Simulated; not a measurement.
The system is FeSb.

```
Sb Fe
1.0
     4.06000    0.00000    0.00000
    -2.03000    3.51606    0.00000
     0.00000    0.00000    5.13000
Sb Fe
2 2
Direct
  0.66667 0.33333 0.75000
  0.33333 0.66667 0.25000
  0.00000 0.00000 0.50000
  0.00000 0.00000 0.00000
```

```yaml
Program: an electronic-structure code
Task: relaxation of cell and atoms
Functional: BLYP
Dispersion: D3(BJ)
Potentials_or_basis: built-in PAW
Cutoff: "420 eV (not typed: the program's choice for these potentials)"
k_mesh: 8 × 8 × 5
Occupations: fermi-dirac, width 0.05 eV
Spin: collinear spin, ferromagnetic start
Starting_moments: "[0.0, 0.0, 3.0, 3.0] μB"
```

At the start: volume 18.31 Å³/atom.

**Question.** Where does the relaxation end?

**Answer.** It ends after 5 steps and the volume is 17.00 Å³/atom (-7.1 %); space group P6_3/mmc (No. 194, to 0.05 Å); moment 2.22 μB per cell.

Step by step:
```csv
step,energy change (eV),largest force (eV/Å),volume (Å³)
1,0.0000,0.0000,73.23
2,-0.1267,0.0000,66.47
3,-0.1407,0.0000,68.34
4,-0.1415,0.0000,68.01
5,-0.1393,0.0000,68.01
```

Final structure:
```yaml
crystal:
  lattice:
    - [3.96979, 0.00000, 0.00000]
    - [-1.98490, 3.43794, 0.00000]
    - [0.00000, 0.00000, 4.98314]
  atoms:
    - { symbol: Sb, position: [0.66667, 0.33333, 0.75000] }
    - { symbol: Sb, position: [0.33333, 0.66667, 0.25000] }
    - { symbol: Fe, position: [0.00000, 0.00000, 0.50000] }
    - { symbol: Fe, position: [0.00000, 0.00000, 0.00000] }
```

Caveat: the plane-wave basis is chosen anew once the cell has moved, so the energies of steps on either side of that aren't comparable; only a ferromagnetic start was run, and an antiferromagnetic order may lie lower in energy; the PAW data sets come from PBE, with cores solved anew for the run's functional, which leaves a small shift of forces and pressure.

The BLYP+D3(BJ) cell relaxation behind this (4 atoms in its input) took 23 s of wall time on 2 threads of Intel Xeon Platinum 8375C (Ice Lake), with a peak memory of 0.56 GiB. Launch command: `dft run input.yaml --threads 2 --pin off --max-ram 5632MiB --backend cpu --events-out ev --progress --plain --runs-dir out`. The host was shared, so the time is rough. The program was a development build.
